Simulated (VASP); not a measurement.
Runs of VASP 6.6.1 on In2Au. It takes space group Fm-3m (No. 225, cubic). Conventional cell: a = 6.502 Å, b = 6.502 Å, c = 6.502 Å, α = 90.00°, β = 90.00°, γ = 90.00°. Au (site symmetry m-3m) is surrounded by 8 In at 2.82 Å. In (site symmetry -43m) is surrounded by 4 Au at 2.82 Å. 

```csv
level,gap on the mesh (eV),pressure (GPa),relaxed volume (Å³/atom)
revPBE+D4,none,0.0,(a)
PBEsol+D4,none,0.0,22.85
RPBE+D3,none,0.0,25.04
RPBE+D3(BJ),none,-0.1,20.19
PBEsol+rVV10,none,0.0,(b)
```

Alike in all rows: task relaxation of cell and atoms; potentials or basis VASP PAW PBE potentials, release 64 (Au, In_d); no spin polarisation; cell relaxed; k mesh 7 × 7 × 7; cutoff (eV) 600; smearing fermi-dirac 0.05 eV.

**Question.** Fill in the values left out.

**Answer.** (a) 24.00; (b) 23.24.

Caveats: the PAW data sets were made with another functional, which shifts forces and pressure a little; pairwise dispersion overbinds metals, which lowers pressure and volume; the volume moved by -12 % from the deposited cell, more than functionals usually miss (some runs).

A k mesh can miss the band edges, and the runs leave out spin-orbit coupling on Au, In.

A gap of «none» marks a metal or a gap under the smearing width.

Run times: 5 timed runs behind this (inputs of 3 atoms) took 2.6 to 6 min of wall time each (median 3 min), on one MPI rank of AMD EPYC 7R43 (Zen 3). Of these: revPBE+D4 cell relaxation, 2.6 min; RPBE+D3(BJ) cell relaxation, 3.5 min. The times give a sense of scale, and aren't a controlled comparison. The hosts were shared with other jobs, which can slow a run.
